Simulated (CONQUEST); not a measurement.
A run of CONQUEST 1.3 is set up as follows.

Conquest_input

```
IO.Title SnSe
IO.Coordinates coords.dat
IO.FractionalAtomicCoords T
IO.Iprint 2
IO.Iprint_init 1
General.NumberOfSpecies 2
General.PseudopotentialType hamann
AtomMove.TypeOfRun static
AtomMove.FullStress T
Grid.GridCutoff 120
DM.SolutionMethod diagon
Diag.MPMesh T
Diag.GammaCentred T
Diag.MPMeshX 5
Diag.MPMeshY 5
Diag.MPMeshZ 4
Diag.kT 0.00367493
minE.SCTolerance 1e-6
Basis.MultisiteSF T
Multisite.LFD T
Multisite.Smear T
SC.MaxIters 100
IO.AtomChargeOutput T
%block ChemicalSpeciesLabel
1 118.710 Sn
2 78.960 Se
%endblock
%block Sn
Atom.NumberOfSupports 9
Atom.MultisiteRange 6.5
Atom.LFDRange 6.5
%endblock
%block Se
Atom.NumberOfSupports 9
Atom.MultisiteRange 6.5
Atom.LFDRange 6.5
%endblock
```

Contents of coords.dat:

```
    8.0441537075     0.0000000000     0.0000000000
    0.0000000000     8.0441537075     0.0000000000
    0.0000000000     0.0000000000    11.3761512702
4
  0.0000000000   0.0000000000   0.0000000000 1 T T T
  0.5000000000   0.5000000000   0.5000000000 1 T T T
  0.0000000000   0.0000000000   0.5000000000 2 T T T
  0.5000000000   0.5000000000   0.0000000000 2 T T T
```

Potentials or basis: PseudoDojo NC LDA, DZP, multi-site functions of range 6.5 bohr, grid cutoff 120 Ha.

Run with:

```sh
$ Conquest
```

Question: What does it give for the Mulliken charges?

Answer: Sn +0.73; Se -0.73 e.

Question: Predict the pressure.

Answer: -0.5 GPa.

Caveat: multi-site functions contract the basis, which raises the energy a little and makes forces and stress less exact; the basis of atomic orbitals isn't converged, which shifts pressures, moduli and gaps; the run breaks the cell's symmetry a little.

Time and hardware: the LDA single point behind this took 33 s on one thread of Intel Xeon 6975P-C (Granite Rapids). The host was shared with other jobs.
